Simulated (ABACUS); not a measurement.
Set up this calculation in ABACUS 3.10.1, as an ASE script.

```yaml
Task: single point
Functional: PBE
Potentials_or_basis: PseudoDojo NC SR 0.4.1 PBE standard
Cutoff: 1143 eV
Density_cutoff: 4572 eV
Basis: plane waves
k_mesh: 5 × 5 × 4
Occupations: fermi-dirac, width 0.05 eV
Spin: no spin polarisation
Radial_cutoff_of_the_potentials_pseudo_rcut: 7 bohr
SCF_threshold_on_the_density: 1e-08
Max_SCF_steps: 100
Eigensolver: dav
Mixing: broyden
Mixing_share: 0.7
Symmetry_key: 1
Bands: 24
```

The structure of PbO (Litharge) lies in PbO.cif:

```cif
data_PbO
_cell_length_a 3.99000000
_cell_length_b 3.99000000
_cell_length_c 5.01000000
_cell_angle_alpha 90.00000000
_cell_angle_beta 90.00000000
_cell_angle_gamma 90.00000000
_space_group_name_H-M_alt 'P1'
_space_group_name_Hall 'P 1'
_space_group_IT_number 1
loop_
_space_group_symop_operation_xyz
'x,y,z'
loop_
_atom_site_label
_atom_site_type_symbol
_atom_site_symmetry_multiplicity
_atom_site_Wyckoff_symbol
_atom_site_fract_x
_atom_site_fract_y
_atom_site_fract_z
_atom_site_occupancy
Pb1 Pb 1 a 0.5000000000 0.0000000000 0.7600000000 1
Pb2 Pb 1 a 0.0000000000 0.5000000000 0.2400000000 1
O1 O 1 a 0.5000000000 0.5000000000 0.0000000000 1
O2 O 1 a 0.0000000000 0.0000000000 0.0000000000 1
```

One way to write it, as run:

run_abacus.py

```python
"""ABACUS run from a structure file: ASE reads it, the script writes STRU, KPT and INPUT."""
import re
import subprocess
from ase.io import read
from ase.units import Bohr

atoms = read("PbO.cif")
atoms = atoms[(-atoms.numbers).argsort(kind="stable")]  # ABACUS lists atoms element by element
pseudo = {'Pb': 'Pb.upf', 'O': 'O.upf'}
orbital = {}
magmoms = None
kmesh = [5, 5, 4]
params = {
    'suffix': 'PbO',
    'calculation': 'scf',
    'basis_type': 'pw',
    'pseudo_dir': './',
    'symmetry': 1,
    'dft_functional': 'pbe',
    'ecutwfc': 84,
    'pseudo_rcut': 7,
    'nspin': 1,
    'nbands': 24,
    'ks_solver': 'dav',
    'smearing_method': 'fd',
    'smearing_sigma': 0.00367493,
    'scf_thr': 1e-08,
    'scf_nmax': 100,
    'mixing_type': 'broyden',
    'mixing_beta': 0.7,
    'cal_force': 1,
    'cal_stress': 1,
    'out_chg': 1,
    'out_pot': 2,
    'out_elf': 1,
}

symbols = atoms.get_chemical_symbols()
elements = list(dict.fromkeys(symbols))
lines = ["ATOMIC_SPECIES"] + [f"{e} {atoms.get_masses()[symbols.index(e)]:.4f} {pseudo[e]}" for e in elements]
if orbital:
    lines += ["", "NUMERICAL_ORBITAL"] + [orbital[e] for e in elements]
lines += ["", "LATTICE_CONSTANT", f"{1 / Bohr:.10f}", "", "LATTICE_VECTORS"]
lines += [" ".join(f"{x:.10f}" for x in v) for v in atoms.cell]
lines += ["", "ATOMIC_POSITIONS", "Direct"]
for e in elements:
    lines += ["", e, "0.0", str(symbols.count(e))]
    for i, p in enumerate(atoms.get_scaled_positions(wrap=False)):
        if symbols[i] == e:
            mag = "" if magmoms is None else " mag " + " ".join(str(x) for x in (magmoms[i] if isinstance(magmoms[i], list) else [magmoms[i]]))
            lines.append(" ".join(f"{x:.10f}" for x in p) + " 1 1 1" + mag)
open("STRU", "w").write("\n".join(lines) + "\n")
open("KPT", "w").write("K_POINTS\n0\nGamma\n%d %d %d 0 0 0\n" % tuple(kmesh))
open("INPUT", "w").write("INPUT_PARAMETERS\n" + "".join(f"{k:<20s}{v}\n" for k, v in params.items()))

done = subprocess.run(['mpirun', '-np', '4', 'abacus'])
if done.returncode:
    raise SystemExit(done.returncode)
log = open("OUT.PbO/running_scf.log").read()
print("final energy (eV):", re.findall(r"FINAL_ETOT_IS (\S+)", log))
```

Potentials or basis: PseudoDojo NC SR 0.4.1 PBE standard, plane waves.

Command:

```bash
$ OMP_NUM_THREADS=1 python run_abacus.py > log
```

It gave:

| Item | Value |
| --- | --- |
| Pressure | 3.5 GPa |
| Largest force | 0.072 eV/Å |
| Band gap on the k mesh | 1.61 eV, indirect (least direct gap 2.40 eV) |

Caveat: spin-orbit coupling is left out, which as a rule narrows the gap of such compounds by several tenths of an eV; an odd mesh through Γ misses points on the zone boundary, where band edges often lie.

It took 19 s on 4 MPI ranks on Intel(R) Xeon(R) Platinum 8259CL CPU @ 2.50GHz (Skylake/Cascade Lake), on a shared host, peak memory 0.4 GiB a rank.
